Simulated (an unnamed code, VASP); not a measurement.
## Ti2O in VASP and in the unnamed code

Contents of INCAR:

```
  PREC = Accurate
  ENCUT = 520
  EDIFF = 1E-6
  ISMEAR = -1
  SIGMA = 0.05
  LREAL = F
  LASPH = T
  NELM = 150
  ALGO = Normal
  ISIF = 2
  LWAVE = F
  LCHARG = F
  ISPIN = 2
  MAGMOM = 1 1 0
  LORBIT = 11
  LMAXMIX = 4
  GGA = PE
  NBANDS = 26
```

Contents of KPOINTS:

```
Automatic mesh
0
Gamma
  8 8 4
```

The input POSCAR:

```
Ti2O
1.0
    2.9193980200      0.0000000000      0.0000000000
   -1.4596990100      2.5282728500      0.0000000000
    0.0000000000      0.0000000000      4.7130000000
Ti O
2 1
Direct
    0.6666666700      0.3333333300      0.2787400000
    0.3333333300      0.6666666700      0.7212600000
    0.0000000000      0.0000000000      0.0000000000
```

Input for the unnamed code:

```yaml
crystal:
  lattice:
    - [2.91939802, 0.0, 0.0]
    - [-1.45969901, 2.52827285, 0.0]
    - [0.0, 0.0, 4.713]
  atoms:
    - { symbol: Ti, position: [0.66666667, 0.33333333, 0.27874], spin: 1.0 }
    - { symbol: Ti, position: [0.33333333, 0.66666667, 0.72126], spin: 1.0 }
    - { symbol: O, position: [0.0, 0.0, 0.0] }
magnetization:
  spin_polarized: true
hamiltonian:
  xc: pbe
  pseudopotentials: { kind: paw }
basis:
  ecutwfc: 420
kpoints:
  mp_grid: { grid: [8, 8, 4] }
scf:
  occupations: { method: fermi_dirac, width: 0.05 }
  lower_state_search: "off"
output:
  forces: true
  stress: true
  write_density: true
  write_potential: true
  elf: true
  volumetric_format: npy
```

Alike in both runs: task single point; functional PBE; k mesh 8 × 8 × 4; occupations fermi-dirac, width 0.05 eV; collinear spin.

```csv
,VASP,unnamed code
version,VASP 6.6.1,unnamed code
potentials or method,"VASP PAW PBE potentials, release 64 (Ti_sv, O)","PAW, plane waves, scalar-relativistic"
plane-wave cutoff (eV),520,420
valence electrons in the cell,30,30
```

The unnamed code gave:

| Quantity | Value |
| --- | --- |
| pressure (GPa) | 12.0 |
| largest component of the traceless stress (GPa) | 3.72 |
| rms of the force components (eV/Å) | 0.529 |
| net moment per atom (μB) | 0.00 |

Q: Estimate VASP's values.

A: Pressure (GPa): 12.2; largest component of the traceless stress (GPa): 3.74; rms of the force components (eV/Å): 0.506; net moment per atom (μB): 0.00.

Atom by atom the forces differ by 0.022 eV/Å (rms over components). The unnamed code warned: «seeded_moment_not_kept».

Caveats: forces of over 1 eV/Å show positions far from the minimum, so gaps and moduli don't describe the material at rest.

Cost of the runs:

- unnamed code: 2.6 s of wall time on 2 threads of an Intel Xeon Platinum 8488C (Sapphire Rapids), started by `dft run input.yaml --threads 2 --pin off --max-ram 5120MiB --backend cpu --events-out ev --progress --plain --runs-dir out`.

Each run was timed once on a host shared with other jobs, which can slow it. A time includes anything else that the run computed. The unnamed code was a development build.
